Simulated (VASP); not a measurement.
# BaTiO₃: how does this run end? (self-consistent run)

BaTiO₃, P4mm (no. 99), 5 atoms in the cell. PBEsol, spin-orbit coupling; PAW potentials Ba_sv, Ti_sv, O (PBE set).

INCAR:
```
ALGO = Normal ; EDIFF = 1E-6
EFERMI = MIDGAP ; ENCUT = 520
GGA = PS ; GGA_COMPAT = F
ISIF = 2 ; ISMEAR = 0
KPAR = 4 ; LASPH = T
LCHARG = F ; LMAXMIX = 4
LORBIT = 11 ; LREAL = F
LSORBIT = T ; LWAVE = F
MAGMOM = 0 0 0 0 0 0 0 0 0 0 0 0 0 0 0 ; NBANDS = 66
NELM = 93 ; PREC = Accurate
SIGMA = 0.03
```

KPOINTS:
```
Automatic mesh
0
Gamma
  6 6 6
  0 0 0
```

POSCAR:
```
BaTiO3
1.0
    3.9998000000      0.0000000000      0.0000000000
    0.0000000000      3.9998000000      0.0000000000
    0.0000000000      0.0000000000      3.9778200000
Ba Ti O
1 1 3
Direct
    0.0000000000      0.0000000000      0.0000000000
    0.5000000000      0.5000000000      0.4900000000
    0.0000000000      0.5000000000      0.5170000000
    0.5000000000      0.0000000000      0.5170000000
    0.5000000000      0.5000000000      0.0289552000
```

Commands:
```
cat potpaw_PBE.64/Ba_sv/POTCAR potpaw_PBE.64/Ti_sv/POTCAR potpaw_PBE.64/O/POTCAR > POTCAR
mpirun -np 4 vasp_std > vasp.out
```

## Answer

VASP stops with «ERROR: Noncollinear calculations require that VASP is compiled without the flag -DNGXhalf and-DNGZhalf. You probably tried to run a noncollinear calculation (LNONCOLLINEAR=T) with the executable vasp_std. Use vasp_ncl instead!».

Cause: spin-orbit coupling in the collinear program. Spin-orbit coupling mixes the two spins, which only vasp_ncl can describe.

Changes that mend it:
```
- vasp_std
+ vasp_ncl
```

The faulty run was also given a lower NELM, to keep it short.
